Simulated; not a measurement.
The system is KMnF3.

```
Mn K F
1.0
     4.18930    0.00000    0.00000
     0.00000    4.18930    0.00000
     0.00000    0.00000    4.18930
Mn K F
1 1 3
Direct
  0.00000 0.00000 0.00000
  0.50000 0.50000 0.50000
  0.00000 0.00000 0.50000
  0.00000 0.50000 0.00000
  0.50000 0.00000 0.00000
```

Base run:

```yaml
Program: an electronic-structure code
Functional: LDA
Potentials_or_basis: all-electron LAPW, scalar-relativistic
Cutoff: 348 eV (chosen from the basis error)
Basis_error_allowed: 0.002 eV/atom
k_mesh: 6 × 6 × 6
Occupations: fermi-dirac, width 0.05 eV
Spin: collinear spin, ferromagnetic start
Starting_moments: "[4.0, 0.0, 0.0, 0.0, 0.0] μB"
```

Its results: band gap on the k mesh 0.88 eV, indirect (least direct gap 1.64 eV); pressure -4.6 GPa; net moment 5.00 μB per cell; site moments Mn +4.44; K +0.00; F +0.09 μB.

**Question.** The run is repeated on the same cell with these changes: functional from LDA to PBEsol. What comes out?

**Answer.** Band gap on the k mesh 1.06 eV, indirect (least direct gap 1.97 eV); pressure -0.4 GPa; net moment 5.00 μB per cell; site moments Mn +4.46; K +0.00; F +0.08 μB.

PBEsol binds less tightly than LDA, so the same cell stands under more pressure.

Caveats: a cell with one magnetic atom can't hold antiferromagnetic order, which such compounds often take.

Wall times with 5 atoms in the input: LDA band structure, 24 s; PBEsol band structure, 25 s. They ran on 4 threads of Arm Neoverse V1. Launch command: `dft run input.yaml --threads 4 --pin off --max-ram 14336MiB --backend cpu --events-out ev --progress --plain --runs-dir out`. The times give a sense of scale, and aren't a controlled comparison. The hosts were shared, and the program was a development build.
